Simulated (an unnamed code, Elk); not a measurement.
Deep levels in NaH

```yaml
crystal:
  lattice:
    - [0.00000, 2.44000, 2.44000]
    - [2.44000, 0.00000, 2.44000]
    - [2.44000, 2.44000, 0.00000]
  atoms:
    - { symbol: Na, position: [0.00000, 0.00000, 0.00000] }
    - { symbol: H, position: [0.50000, 0.50000, 0.50000] }
```

Atoms are numbered in the order listed.

The cell is COD entry 9008680, as deposited and not checked against the literature; nothing was relaxed.

Method: DFT, PBE, all-electron APW+lo, Dirac cores, scalar-relativistic bands in Elk 11.2.3 with local patches.

Numerical set-up: a Γ-centred 8×8×8 k mesh, Fermi–Dirac smearing of 0.0272 eV, R·Kmax = 8 on the mean sphere radius, lmax = 10, no spin polarisation; Elk's stock basis has no local orbital for empty d or f shells, so empty levels can lie too high; the unnamed code's LAPW agrees with Elk's plain run of this crystal within 0.15 eV in the gap (where the two part, Elk's levels and gaps are left out).

Levels are Kohn–Sham eigenvalues in eV below the valence-band top. Cores are solved by the Dirac equation on point nuclei, without Breit or QED terms; the bands are scalar-relativistic. These are initial-state values: measured binding energies are usually larger (except deep s levels of the heaviest atoms), while splittings and shifts carry over better.

Na1 (sphere radius 2.20 bohr, 10.05 e inside): 1s 1027.11

Shifts from these values (positive: deeper below the valence-band top) under changes of the run:

```
                 change  Na1 1s (eV)
  volume scaled by 1.06        +0.12
  volume scaled by 1.03        +0.06
        functional AM05        -4.97
  volume scaled by 0.97            ?
         functional LDA            ?
volume scaled by 0.9405        -0.12
```

(1) What belongs in the row "functional LDA", column "Na1 1s (eV)"?

(2) What belongs in the row "volume scaled by 0.97", column "Na1 1s (eV)"?

Answers

(1) -5.67.

(2) -0.06.

Wall time with 2 atoms in the input: unnamed code, 4.1 s, on one thread of Arm Neoverse V1 (where recorded). Time covers all that its run computed. Some hosts were shared, and the unnamed code was a development build.
